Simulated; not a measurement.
A crystal relaxed with r2SCAN has space group Fd-3m:1 (No. 227) and a = 8.639 Å.

```
atom  site       x       y       z
  Zn   16c  0.6250  0.8750  0.3750
  Xx    8b  0.0000  0.0000  0.5000
   O   32e  0.3681  0.1319  0.1319
```

With r2SCAN the gap is 1.11 eV and direct, at Γ. The HSE06 gap is direct at Γ: 2.31 eV. The PBE gap is direct at Γ: 0.59 eV. Meshes: r2SCAN 6×6×6, HSE06 4×4×4, PBE 6×6×6. r2SCAN's ε∞ is 4.7 in all directions.

Question: Which element is Xx?
A. Hf
B. Ge
C. Sn
D. C

Answer: C. Xx is Sn: Zn2SnO4 (Fd-3m) from a database structure. Zn has 6 O at 2.10 Å; Sn has 4 O at 1.97 Å; O has 1 Sn at 1.97 Å and 3 Zn at 2.10 Å.

(Simulation; spin polarisation is off.)

Spin-orbit coupling is left out.

The meshes of the hybrids are coarse, so their gaps aren't converged to the digits shown.

For a response run the program warns that the ground state's bands aren't all converged, so ε∞ carries an extra error.

Cost: 7 timed runs behind this (inputs of 14 atoms) took 6.6 to 83 s of wall time each (median 10 s), on one NVIDIA H100 GPU, with 2 threads of AMD EPYC 7R13 (Zen 3). The hosts were shared, and the program was a development build.
